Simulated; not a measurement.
Runs of the program on BeSe. It takes space group F-43m (No. 216, cubic). Conventional cell: a = 5.070 Å, b = 5.070 Å, c = 5.070 Å, α = 90.00°, β = 90.00°, γ = 90.00°. Se (site symmetry -43m) has 4 Be at 2.20 Å as nearest neighbours. Be (site symmetry -43m) has 4 Se at 2.20 Å as nearest neighbours.

```tsv
task	potentials or basis	k mesh	cutoff (eV)	smearing	basis error allowed	mesh quality	gap on the mesh (eV)	pressure (GPa)
Wannier functions	all-electron PAW datasets made for the crystal	9 × 9 × 9	250	fixed	-	not flagged	2.62	5.3
electric field gradients	all-electron PAW datasets made for the crystal	9 × 9 × 9	220	fermi-dirac 0.05 eV	-	not flagged	2.62	5.3
dielectric tensor	all-electron PAW datasets made for the crystal	9 × 9 × 9	250	fixed	-	not flagged	2.62	-
single point	all-electron LAPW, scalar-relativistic	5 × 5 × 5	233	fermi-dirac 0.03 eV	0.002 eV/atom	coarse	(a)	5.5
```

Alike in all rows: level PBE; no spin polarisation; cell as given.

Problem. Estimate the missing entries.

Solution. (a) 2.79.

Caveats: some runs use coarse meshes; an odd mesh through Γ misses points on the zone boundary, where band edges often lie.

A k mesh can miss the band edges, and the runs leave out spin-orbit coupling on Se.

The runs don't all hold the same shells in valence.

Timing: 4 timed runs behind this (inputs of 2 atoms) needed 4.4 to 42 s of wall time each, on one thread of Arm Neoverse V1 or Intel Xeon at 2.5 GHz (Skylake/Cascade Lake). Of these: PBE single point, 4.4 s. The hosts were shared, so the times are rough. The program was a development build.
